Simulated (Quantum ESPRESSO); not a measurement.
# LiO (Pm-3m) in Quantum ESPRESSO: equation of state

How stiff is LiO in PBE, and what volume does it want? The cell is scaled to several volumes.

Everything below comes from runs of Quantum ESPRESSO 7.5. Logs are shortened: lines on timing, memory, paths and dates and some standing lists are left out, and cuts for length are marked.

## Step 1: The crystal as given

The structure is cubic, space group Pm-3m (No. 221). The conventional cell has a = 2.538 Å, b = 2.538 Å, c = 2.538 Å, α = 90.00°, β = 90.00°, γ = 90.00°. O (site symmetry m-3m) has 8 Li at 2.20 Å as nearest neighbours. Around Li (site symmetry m-3m) lie 8 O at 2.20 Å.

The cell comes from a database or a generator and needn't be the stable form of this composition.

## Step 2: Single point, PBE, 7.68 Å³/atom

pw.in

```
&CONTROL
  calculation = 'scf'
  prefix = 'pwscf'
  outdir = './tmp'
  pseudo_dir = './pseudo'
  tprnfor = .true.
  tstress = .true.
  disk_io = 'nowf'
/
&SYSTEM
  ibrav = 0
  nat = 2
  ntyp = 2
  ecutwfc = 55
  ecutrho = 440
  nbnd = 10
  occupations = 'smearing'
  smearing = 'fd'
  degauss = 0.00367493
/
&ELECTRONS
  conv_thr = 4d-10
  electron_maxstep = 120
  mixing_beta = 0.5
/
ATOMIC_SPECIES
O     15.9990 O.pbe-n-kjpaw_psl.0.1.UPF
Li     6.9400 li_pbe_v1.4.uspp.F.UPF
CELL_PARAMETERS angstrom
   2.4863080738    0.0000000000    0.0000000000
   0.0000000000    2.4863080738    0.0000000000
   0.0000000000    0.0000000000    2.4863080738
ATOMIC_POSITIONS crystal
O      0.0000000000    0.0000000000    0.0000000000
Li     0.5000000000    0.5000000000    0.5000000000
K_POINTS automatic
10 10 10 0 0 0
```

Potentials or basis: SSSP 1.3 efficiency PBE.

The run is started by

```console
$ OMP_NUM_THREADS=1 pw.x -in pw.in > pw.out
```

pw.out:

```text
This program is part of the open-source Quantum ESPRESSO suite
     for quantum simulation of materials; please cite
         "P. Giannozzi et al., J. Phys.:Condens. Matter 21 395502 (2009);
         "P. Giannozzi et al., J. Phys.:Condens. Matter 29 465901 (2017);
         "P. Giannozzi et al., J. Chem. Phys. 152 154105 (2020);
     in publications or presentations arising from this work. More details at

     file O.pbe-n-kjpaw_psl.0.1.UPF: wavefunction(s)  2P renormalized
     Message from routine setup:
     using ibrav=0 with symmetry is DISCOURAGED, use correct ibrav instead

     G-vector sticks info
     --------------------
     sticks:   dense  smooth     PW     G-vecs:    dense   smooth      PW
     Sum         777     385    137                16279     5743    1141

     Using Slab Decomposition

     bravais-lattice index     =            0
     lattice parameter (alat)  =       4.6984  a.u.
     unit-cell volume          =     103.7197 (a.u.)^3
     number of atoms/cell      =            2
     number of atomic types    =            2
     number of electrons       =         9.00
     number of Kohn-Sham states=           10
     kinetic-energy cutoff     =      55.0000  Ry
     charge density cutoff     =     440.0000  Ry
     scf convergence threshold =      4.0E-10
     mixing beta               =       0.5000
     number of iterations used =            8  plain     mixing
     Exchange-correlation=  SLA  PW   PBX  PBC
                           (   1   4   3   4   0   0   0)

     celldm(1)=   4.698441  celldm(2)=   0.000000  celldm(3)=   0.000000
     celldm(4)=   0.000000  celldm(5)=   0.000000  celldm(6)=   0.000000

     crystal axes: (cart. coord. in units of alat)
               a(1) = (   1.000000   0.000000   0.000000 )
               a(2) = (   0.000000   1.000000   0.000000 )
               a(3) = (   0.000000   0.000000   1.000000 )

     reciprocal axes: (cart. coord. in units 2 pi/alat)
               b(1) = (  1.000000  0.000000  0.000000 )
               b(2) = (  0.000000  1.000000  0.000000 )
               b(3) = (  0.000000  0.000000  1.000000 )

     PseudoPot. # 1 for O  read from file:
     O.pbe-n-kjpaw_psl.0.1.UPF
     Pseudo is Projector augmented-wave + core cor, Zval =  6.0
     Generated using "atomic" code by A. Dal Corso  v.5.0.99 svn rev. 10869
     Shape of augmentation charge: BESSEL
     Using radial grid of 1095 points,  4 beta functions with:
                l(1) =   0
                l(2) =   0
                l(3) =   1
                l(4) =   1
     Q(r) pseudized with 0 coefficients

     PseudoPot. # 2 for Li read from file:
     li_pbe_v1.4.uspp.F.UPF
     Pseudo is Ultrasoft, Zval =  3.0
     Generated by new atomic code, or converted to UPF format
     Using radial grid of  751 points,  5 beta functions with:
                l(1) =   0
                l(2) =   0
                l(3) =   0
                l(4) =   1
                l(5) =   1
     Q(r) pseudized with 10 coefficients,  rinner =    1.150   1.150   1.150

     atomic species   valence    mass     pseudopotential
     O                 6.00    15.99900     O ( 1.00)
     Li                3.00     6.94000     Li( 1.00)

     48 Sym. Ops., with inversion, found

   Cartesian axes

     site n.     atom                  positions (alat units)
         1        O      tau(   1) = (   0.0000000   0.0000000   0.0000000  )
         2        Li     tau(   2) = (   0.5000000   0.5000000   0.5000000  )

     number of k points=    56  Fermi-Dirac smearing, width (Ry)=  0.0037
                       cart. coord. in units 2pi/alat
        k(    1) = (   0.0000000   0.0000000   0.0000000), wk =   0.0020000
        k(    2) = (   0.0000000   0.0000000   0.1000000), wk =   0.0120000
        k(    3) = (   0.0000000   0.0000000   0.2000000), wk =   0.0120000
        k(    4) = (   0.0000000   0.0000000   0.3000000), wk =   0.0120000
        k(    5) = (   0.0000000   0.0000000   0.4000000), wk =   0.0120000
        k(    6) = (   0.0000000   0.0000000  -0.5000000), wk =   0.0060000
[... 48 lines left out ...]
        k(   55) = (   0.4000000  -0.5000000  -0.5000000), wk =   0.0120000
        k(   56) = (  -0.5000000  -0.5000000  -0.5000000), wk =   0.0020000

     Dense  grid:    16279 G-vectors     FFT dimensions: (  32,  32,  32)

     Smooth grid:     5743 G-vectors     FFT dimensions: (  24,  24,  24)

     Check: negative core charge=   -0.000001

     Initial potential from superposition of free atoms

     starting charge       8.5493, renormalised to       9.0000
     Starting wfcs are    9 randomized atomic wfcs +    1 random wfcs

     Self-consistent Calculation

     iteration #  1     ecut=    55.00 Ry     beta= 0.50
     Davidson diagonalization with overlap
     ethr =  1.00E-02,  avg # of iterations =  4.5

     Threshold (ethr) on eigenvalues was too large:
     Diagonalizing with lowered threshold

     Davidson diagonalization with overlap
     ethr =  3.24E-04,  avg # of iterations =  1.6

     total energy              =     -56.13716595 Ry
     estimated scf accuracy    <       0.03070238 Ry

     iteration #  2     ecut=    55.00 Ry     beta= 0.50
     Davidson diagonalization with overlap
     ethr =  3.41E-04,  avg # of iterations =  1.0

     total energy              =     -56.13596749 Ry
     estimated scf accuracy    <       0.00434680 Ry

     iteration #  3     ecut=    55.00 Ry     beta= 0.50
     Davidson diagonalization with overlap
     ethr =  4.83E-05,  avg # of iterations =  2.0

     total energy              =     -56.13617916 Ry
     estimated scf accuracy    <       0.00036642 Ry
[... 12 lines left out ...]
     total energy              =     -56.13626459 Ry
     estimated scf accuracy    <       0.00000123 Ry

     iteration #  6     ecut=    55.00 Ry     beta= 0.50
     Davidson diagonalization with overlap
     ethr =  1.37E-08,  avg # of iterations =  2.0

     total energy              =     -56.13626486 Ry
     estimated scf accuracy    <       0.00000002 Ry

     iteration #  7     ecut=    55.00 Ry     beta= 0.50
     Davidson diagonalization with overlap
     ethr =  1.84E-10,  avg # of iterations =  3.3

     End of self-consistent calculation

          k = 0.0000 0.0000 0.0000 (   739 PWs)   bands (ev):

   -39.1868 -13.8237   3.8730   3.8730   3.8730  13.4312  21.5712  25.5138
    25.5138  25.5138

          k = 0.0000 0.0000 0.1000 (   731 PWs)   bands (ev):

   -39.1804 -13.7479   3.3660   3.9294   3.9294  13.6432  20.9373  21.8112
    25.3741  25.3741

          k = 0.0000 0.0000 0.2000 (   723 PWs)   bands (ev):

   -39.1636 -13.5402   2.1796   4.0804   4.0804  13.9909  20.1050  22.5295
    24.9784  24.9784

          k = 0.0000 0.0000 0.3000 (   719 PWs)   bands (ev):

   -39.1427 -13.2623   0.8924   4.2743   4.2743  14.1224  19.6775  23.7186
    24.4371  24.4371
[... 68 lines left out ...]
   -39.0826 -12.2197  -0.0778   1.4635   4.7814  16.8290  17.7056  19.2248
    25.7538  26.1394

          k = 0.0000 0.4000 0.4000 (   712 PWs)   bands (ev):

   -39.0741 -12.0330   0.4024   0.4433   4.8473  17.0738  17.7196  18.7169
    25.4554  26.6173

          k = 0.0000 0.4000-0.5000 (   710 PWs)   bands (ev):

   -39.0686 -11.9093   0.0585   0.4779   4.8927  16.7452  18.0159  18.7290
    24.9242  27.1033

          k = 0.0000-0.5000-0.5000 (   720 PWs)   bands (ev):

   -39.0632 -11.7822   0.1119   0.1119   4.9359  16.3952  18.5697  18.5697
    24.3031  27.9698

          k = 0.1000 0.1000 0.1000 (   718 PWs)   bands (ev):

   -39.1679 -13.5923   3.4590   3.4862   3.4862  14.1401  20.8768  20.8768
    25.0348  27.3902

          k = 0.1000 0.1000 0.2000 (   715 PWs)   bands (ev):

   -39.1516 -13.3774   2.2894   3.5870   3.6647  14.6078  19.9993  21.0845
    24.8132  27.1049

          k = 0.1000 0.1000 0.3000 (   720 PWs)   bands (ev):

   -39.1314 -13.0896   0.9989   3.7375   3.8956  14.8683  19.4506  21.2612
    24.5823  26.8868
[... 43 lines left out ...]
   -39.0777 -12.1356   0.0134   1.5554   4.3788  16.8358  17.4334  18.6998
    26.0722  26.5062

          k = 0.1000 0.4000 0.4000 (   715 PWs)   bands (ev):

   -39.0693 -11.9521   0.5170   0.5383   4.4634  16.7885  17.5173  18.2959
    25.7499  26.9235

          k = 0.1000 0.4000-0.5000 (   716 PWs)   bands (ev):

   -39.0638 -11.8300   0.1688   0.5894   4.5216  16.4557  17.7248  18.2540
    25.3742  27.3705

          k = 0.1000-0.5000-0.5000 (   712 PWs)   bands (ev):

   -39.0585 -11.7050   0.2300   0.2300   4.5775  16.1059  18.1000  18.1000
    24.8628  28.2328

          k = 0.2000 0.2000 0.2000 (   712 PWs)   bands (ev):

   -39.1209 -12.9245   2.4676   2.6755   2.6755  15.8023  19.3881  19.3881
    24.6891  29.7374

          k = 0.2000 0.2000 0.3000 (   714 PWs)   bands (ev):

   -39.1023 -12.6172   1.3224   2.6627   2.9861  16.2099  18.6354  18.8687
    24.9485  28.6759

          k = 0.2000 0.2000 0.4000 (   721 PWs)   bands (ev):

   -39.0872 -12.3445   0.3701   2.7574   3.2563  16.2987  18.2259  18.3612
    25.4704  28.1289
[... 18 lines left out ...]
   -39.0649 -11.9052   0.2627   1.7977   3.4058  16.6807  16.7303  17.5368
    26.8036  27.5153

          k = 0.2000 0.4000 0.4000 (   702 PWs)   bands (ev):

   -39.0566 -11.7311   0.7983   0.8342   3.5200  16.0930  16.8771  17.2045
    26.6161  27.7057

          k = 0.2000 0.4000-0.5000 (   710 PWs)   bands (ev):

   -39.0514 -11.6135   0.4735   0.8971   3.6063  15.7601  16.8660  17.0784
    26.6154  27.9938

          k = 0.2000-0.5000-0.5000 (   716 PWs)   bands (ev):

   -39.0463 -11.4946   0.5574   0.5574   3.6904  15.4164  16.9060  16.9060
    26.3041  28.8450

          k = 0.3000 0.3000 0.3000 (   711 PWs)   bands (ev):

   -39.0678 -11.9877   1.5814   1.9913   1.9913  16.6060  17.0294  17.0294
    25.8884  29.5716

          k = 0.3000 0.3000 0.4000 (   715 PWs)   bands (ev):

   -39.0542 -11.7102   0.9232   1.8983   2.3347  16.1574  16.3757  16.5482
    26.8164  29.1030

          k = 0.3000 0.3000-0.5000 (   700 PWs)   bands (ev):

   -39.0489 -11.5973   0.5951   1.9502   2.4751  15.8166  16.2274  16.4114
    27.7109  28.9733

          k = 0.3000 0.4000 0.4000 (   703 PWs)   bands (ev):

   -39.0410 -11.4364   1.1433   1.2670   2.4432  15.3349  15.8765  15.9517
    27.6521  28.8573

          k = 0.3000 0.4000-0.5000 (   704 PWs)   bands (ev):

   -39.0360 -11.3253   0.8877   1.3131   2.5579  14.9933  15.7098  15.7165
    28.2166  28.7130

          k = 0.3000-0.5000-0.5000 (   704 PWs)   bands (ev):

   -39.0311 -11.2150   1.0060   1.0060   2.6679  14.6670  15.4845  15.4845
    28.0753  29.4892

          k = 0.4000 0.4000 0.4000 (   696 PWs)   bands (ev):

   -39.0284 -11.1771   1.4062   1.6594   1.6594  14.8093  14.8093  15.1243
    28.5764  29.8598

          k = 0.4000 0.4000-0.5000 (   692 PWs)   bands (ev):

   -39.0235 -11.0722   1.2613   1.6195   1.8218  14.4002  14.6845  14.7361
    29.4060  29.7857

          k = 0.4000-0.5000-0.5000 (   696 PWs)   bands (ev):

   -39.0188 -10.9699   1.4152   1.4152   1.8802  14.1224  14.3566  14.3566
    29.5339  29.9454

          k =-0.5000-0.5000-0.5000 (   720 PWs)   bands (ev):

   -39.0140 -10.8712   1.5852   1.5852   1.5852  13.9261  13.9261  13.9261
    30.1039  30.1082

     the Fermi energy is     4.0801 ev

!    total energy              =     -56.13626487 Ry
     estimated scf accuracy    <          2.4E-10 Ry
     smearing contrib. (-TS)   =      -0.00096897 Ry
     internal energy E=F+TS    =     -56.13529590 Ry

     The total energy is F=E-TS. E is the sum of the following terms:
     one-electron contribution =     -11.82931459 Ry
     hartree contribution      =       9.34195370 Ry
     xc contribution           =     -10.79065452 Ry
     ewald contribution        =     -33.31915220 Ry
     one-center paw contrib.   =      -9.53812830 Ry

     convergence has been achieved in   7 iterations

     Forces acting on atoms (cartesian axes, Ry/au):

     atom    1 type  1   force =     0.00000000    0.00000000    0.00000000
     atom    2 type  2   force =     0.00000000    0.00000000    0.00000000

     Total force =     0.000000     Total SCF correction =     0.000000

     Computing stress (Cartesian axis) and pressure

          total   stress  (Ry/bohr**3)                   (kbar)     P=        4.78
   0.00003252   0.00000000   0.00000000            4.78        0.00        0.00
   0.00000000   0.00003252   0.00000000            0.00        4.78        0.00
   0.00000000   0.00000000   0.00003252            0.00        0.00        4.78

=------------------------------------------------------------------------------=
   JOB DONE.
=------------------------------------------------------------------------------=
```

It took 4.3 s on 1 thread of Arm Neoverse V2, shared host; peak memory 0.05 GiB.

What came out:

```
Free energy            : -763.7728 eV
Pressure               : 0.5 GPa
Band gap on the k mesh : none (metal or under the smearing width)
```

Caveat: an odd number of electrons without spin polarisation forces a metal; a magnetic or distorted state may lie lower.

## Step 3: Single point, PBE, 7.85 Å³/atom

Changes to pw.in since step 2:

```diff
@@ -29,5 +29,5 @@
 CELL_PARAMETERS angstrom
-   2.4863080738    0.0000000000    0.0000000000
-   0.0000000000    2.4863080738    0.0000000000
-   0.0000000000    0.0000000000    2.4863080738
+   2.5038178625    0.0000000000    0.0000000000
+   0.0000000000    2.5038178625    0.0000000000
+   0.0000000000    0.0000000000    2.5038178625
 ATOMIC_POSITIONS crystal
```

Potentials or basis: SSSP 1.3 efficiency PBE.

The run is started by

```console
$ OMP_NUM_THREADS=1 pw.x -in pw.in > pw.out
```

Wall time 4.7 s (1 thread of Arm Neoverse V2, shared host); peak memory 0.05 GiB.

Results (log left out):

```yaml
Free_energy: -763.7722 eV
Pressure: -1.4 GPa
Band_gap_on_the_k_mesh: none (metal or under the smearing width)
```

Caveat: an odd number of electrons without spin polarisation forces a metal; a magnetic or distorted state may lie lower.

## Step 4: Single point, PBE, 8.01 Å³/atom

Changes to pw.in since step 3:

```diff
@@ -29,5 +29,5 @@
 CELL_PARAMETERS angstrom
-   2.5038178625    0.0000000000    0.0000000000
-   0.0000000000    2.5038178625    0.0000000000
-   0.0000000000    0.0000000000    2.5038178625
+   2.5210861176    0.0000000000    0.0000000000
+   0.0000000000    2.5210861176    0.0000000000
+   0.0000000000    0.0000000000    2.5210861176
 ATOMIC_POSITIONS crystal
```

The run is started by

```console
$ OMP_NUM_THREADS=1 pw.x -in pw.in > pw.out
```

Wall time 4.7 s (1 thread of Arm Neoverse V2, shared host); peak memory 0.05 GiB.

It converged, with:

```
Free energy            : -763.7682 eV
Pressure               : -3.0 GPa
Band gap on the k mesh : none (metal or under the smearing width)
```

Caveat: an odd number of electrons without spin polarisation forces a metal; a magnetic or distorted state may lie lower.

## Step 5: Single point, PBE, 8.18 Å³/atom

Changes to pw.in since step 4:

```diff
@@ -29,5 +29,5 @@
 CELL_PARAMETERS angstrom
-   2.5210861176    0.0000000000    0.0000000000
-   0.0000000000    2.5210861176    0.0000000000
-   0.0000000000    0.0000000000    2.5210861176
+   2.5381210000    0.0000000000    0.0000000000
+   0.0000000000    2.5381210000    0.0000000000
+   0.0000000000    0.0000000000    2.5381210000
 ATOMIC_POSITIONS crystal
```

The run is started by

```console
$ OMP_NUM_THREADS=1 pw.x -in pw.in > pw.out
```

It took 4.8 s on 1 thread of Arm Neoverse V2, shared host; peak memory 0.05 GiB.

The run converged. Its results:

```
Free energy            : -763.7609 eV
Pressure               : -4.5 GPa
Band gap on the k mesh : none (metal or under the smearing width)
```

Caveat: an odd number of electrons without spin polarisation forces a metal; a magnetic or distorted state may lie lower.

## Step 6: Single point, PBE, 8.34 Å³/atom

Changes to pw.in since step 5:

```diff
@@ -29,5 +29,5 @@
 CELL_PARAMETERS angstrom
-   2.5381210000    0.0000000000    0.0000000000
-   0.0000000000    2.5381210000    0.0000000000
-   0.0000000000    0.0000000000    2.5381210000
+   2.5549302382    0.0000000000    0.0000000000
+   0.0000000000    2.5549302382    0.0000000000
+   0.0000000000    0.0000000000    2.5549302382
 ATOMIC_POSITIONS crystal
```

Potentials or basis: SSSP 1.3 efficiency PBE.

The run is started by

```console
$ OMP_NUM_THREADS=1 pw.x -in pw.in > pw.out
```

It took 4.8 s on 1 thread of Arm Neoverse V2, shared host; peak memory 0.05 GiB.

It converged, with:

```yaml
Free_energy: -763.7507 eV
Pressure: -5.8 GPa
Band_gap_on_the_k_mesh: none (metal or under the smearing width)
```

Caveat: an odd number of electrons without spin polarisation forces a metal; a magnetic or distorted state may lie lower.

## Step 7: Single point, PBE, 8.50 Å³/atom

Changes to pw.in since step 6:

```diff
@@ -29,5 +29,5 @@
 CELL_PARAMETERS angstrom
-   2.5549302382    0.0000000000    0.0000000000
-   0.0000000000    2.5549302382    0.0000000000
-   0.0000000000    0.0000000000    2.5549302382
+   2.5715211592    0.0000000000    0.0000000000
+   0.0000000000    2.5715211592    0.0000000000
+   0.0000000000    0.0000000000    2.5715211592
 ATOMIC_POSITIONS crystal
```

The run is started by

```console
$ OMP_NUM_THREADS=1 pw.x -in pw.in > pw.out
```

It took 4.9 s on 1 thread of Arm Neoverse V2, shared host; peak memory 0.05 GiB.

It converged, with:

| Property | Result |
| --- | --- |
| Free energy | -763.7381 eV |
| Pressure | -7.0 GPa |
| Band gap on the k mesh | none (metal or under the smearing width) |

Caveat: an odd number of electrons without spin polarisation forces a metal; a magnetic or distorted state may lie lower.

## Step 8: Single point, PBE, 8.67 Å³/atom

Changes to pw.in since step 7:

```diff
@@ -29,5 +29,5 @@
 CELL_PARAMETERS angstrom
-   2.5715211592    0.0000000000    0.0000000000
-   0.0000000000    2.5715211592    0.0000000000
-   0.0000000000    0.0000000000    2.5715211592
+   2.5879007165    0.0000000000    0.0000000000
+   0.0000000000    2.5879007165    0.0000000000
+   0.0000000000    0.0000000000    2.5879007165
 ATOMIC_POSITIONS crystal
```

The run is started by

```console
$ OMP_NUM_THREADS=1 pw.x -in pw.in > pw.out
```

Run time: 4.9 s. Hardware: 1 thread of Arm Neoverse V2, shared host; peak memory 0.05 GiB.

Results (log left out):

```yaml
Free_energy: -763.7231 eV
Pressure: -8.0 GPa
Band_gap_on_the_k_mesh: none (metal or under the smearing width)
```

Caveat: an odd number of electrons without spin polarisation forces a metal; a magnetic or distorted state may lie lower.

## Step 9: Equation of state, PBE

Potentials or basis: SSSP 1.3 efficiency PBE.

No new run: the results of the series are fitted here.

Results:

| Quantity | Value |
| --- | --- |
| Equilibrium volume | 7.74 Å³/atom |
| Bulk modulus | 89 GPa |
| Pressure derivative of the bulk modulus | 4.3 |

Energy against volume, from the lowest point:
```tsv
volume (Å³/atom)	energy (meV/atom)
7.685	0.00
7.848	0.28
8.012	2.31
8.175	5.96
8.339	11.03
8.502	17.36
8.666	24.84
```
